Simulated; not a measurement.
Input and command of a calculation (plane waves; scalar-relativistic PAW potentials unless the input names others):

```yaml
crystal:
  lattice:
    - [3.9972591552, 2.3078186492, 2.6207600052]
    - [-3.9972591552, 2.3078186492, 2.6207600052]
    - [0.0, -4.6156372985, 2.6207600052]
  atoms:
    - { symbol: Si, position: [0.7817912371, 0.2672321492, 0.4509766138] }
    - { symbol: Si, position: [0.5, 0.7148240461, 0.2851759539] }
    - { symbol: Si, position: [0.2851759539, 0.5, 0.7148240461] }
    - { symbol: O, position: [0.3089712515, 0.6910287485, 0.5] }
    - { symbol: O, position: [0.5, 0.3089712515, 0.6910287485] }
    - { symbol: O, position: [0.6910287485, 0.5, 0.3089712515] }
    - { symbol: O, position: [0.0, 0.3336112381, 0.6663887619] }
    - { symbol: O, position: [0.6663887619, 0.0, 0.3336112381] }
    - { symbol: O, position: [0.3336112381, 0.6663887619, 0.0] }
basis:
  ecutwfc: 420
  ecutrho_ratio: 6
kpoints:
  mp_grid: { grid: [6, 6, 6] }
hamiltonian:
  xc: pbesol
scf:
  occupations: { method: gaussian, width: 0.05 }
  n_extra_bands: 16
output:
  forces: true
  eigenvalues: true
  stress: true
```

```bash
dft run input.yaml --threads 2 --pin off --max-ram 5120MiB --backend cpu --events-out ev --progress --plain --runs-dir out
```

Abridged log:
```
Basis set: ecut = 420 eV, 2829 PW (Γ), exchange–correlation on 90×90×90 points (8 copies of the dense FFT grid, shifted against one another)
Bands: 40, of which v1, the nominal top of the filled ones, is band 24 counted from 1 (23 counted from 0)
Symmetry: 1 space group operations
k-points: 112 of 216 (time reversal used)
SCF iter   1: F=—  HF=-5236.914760 eV  |F-HF|=—  |Δ(HF+E_count)|=         —  Δρ=1.11e-2  dr2=1.33e-1  ethr=1.77e-3  ⟨swp⟩=6.3  Hψ=23776  notcnv=0  defer=734
SCF iter   2: F=—  HF=-5236.880333 eV  |F-HF|=—  |Δ(HF+E_count)|=   3.44e-2  Δρ=2.37e-3  dr2=4.30e-3  ethr=2.77e-4  ⟨swp⟩=2.9  Hψ=8608  notcnv=0  defer=1132
SCF iter   3: F=—  HF=-5236.880112 eV  |F-HF|=—  |Δ(HF+E_count)|=   2.21e-4  Δρ=8.76e-4  dr2=7.29e-4  ethr=8.96e-6  ⟨swp⟩=2.0  Hψ=5489  notcnv=0  defer=1132
SCF iter   4: F=—  HF=-5236.880643 eV  |F-HF|=—  |Δ(HF+E_count)|=   5.30e-4  Δρ=4.85e-4  dr2=2.73e-4  ethr=1.52e-6  ⟨swp⟩=2.0  Hψ=5778  notcnv=0  defer=1132
SCF iter   5: F=—  HF=-5236.880701 eV  |F-HF|=—  |Δ(HF+E_count)|=   5.86e-5  Δρ=7.68e-5  dr2=1.04e-5  ethr=5.70e-7  ⟨swp⟩=2.0  Hψ=5476  notcnv=0  defer=1132
SCF iter   6: F=—  HF=-5236.880722 eV  |F-HF|=—  |Δ(HF+E_count)|=   2.12e-5  Δρ=4.54e-5  dr2=2.46e-6  ethr=2.17e-8  ⟨swp⟩=2.0  Hψ=5337  notcnv=0  defer=1132
SCF iter   7: F=—  HF=-5236.880723 eV  |F-HF|=—  |Δ(HF+E_count)|=   6.22e-7  Δρ=1.18e-5  dr2=1.96e-7  ethr=5.12e-9  ⟨swp⟩=2.0  Hψ=5277  notcnv=0  defer=1132
SCF iter   8: F=-5236.880723 eV  HF=-5236.880723 eV  |F-HF|=1.95e-8  |Δ(HF+E_count)|=   1.79e-7  Δρ=2.83e-6  dr2=1.36e-8  ethr=2.08e-10  ⟨swp⟩=14.4  Hψ=27434  notcnv=0
SCF 1 converged in 8 iterations: F = -5236.880723 eV  dr2 = 1.36e-8
SCF converged after 8 iterations
Free energy (F): -5236.880723 eV
Harris-Foulkes:  -5236.880723 eV  (|F-HF|=1.95e-8)
Internal energy: -5236.880723 eV  (E = F + TS)
E sigma→0 (E₀):  -5236.880723 eV
Fermi energy:    3.364118 eV
--- Forces (eV/Å), atoms counted from 1 ---
  atom   1  Si    -9.32874573    -1.92693273    -0.56548975
  atom   2  Si     0.51471026    -0.70090043    -1.09568330
  atom   3  Si     3.85049964     1.12628254     1.49914175
  atom   4  O     -0.53904509     0.65239922    -0.13261702
  atom   5  O      0.08630741     1.23292415    -0.14644894
  atom   6  O      0.89123834     0.90513783     0.17223735
  atom   7  O      2.29415566    -0.67050776     3.78683613
  atom   8  O      2.79706926    -0.15202459    -3.98902531
  atom   9  O     -0.56620578    -0.46643687     0.47110833
--- Stress (GPa, compression-positive) ---
       -2.901921      -4.036596       0.853126
       -4.036593      -2.078863       1.128881
        0.853124       1.128883      15.369592
  P = ⅓ Tr σ = 3.4629 GPa (34.629 kbar)
```

Apart from outputs, the input differs from a reference run on usual settings in scf.n_extra_bands: not typed → 16; basis.ecutrho_ratio: not typed → 6. The reference, at the same geometry (not necessarily relaxed), gave pressure 3.46 GPa, largest force 9.542 eV/Å, gap on the mesh 3.30 eV. This run converged in 8 SCF iterations (reference: 8) with an energy at zero smearing within 0.01 meV/atom of the reference's, pressure 3.46 GPa, largest force 9.542 eV/Å, gap on the mesh 3.30 eV.

It took 20 s on 2 threads of Intel(R) Xeon(R) CPU @ 2.60GHz (Ice Lake) (shared host), peak memory 0.77 GiB.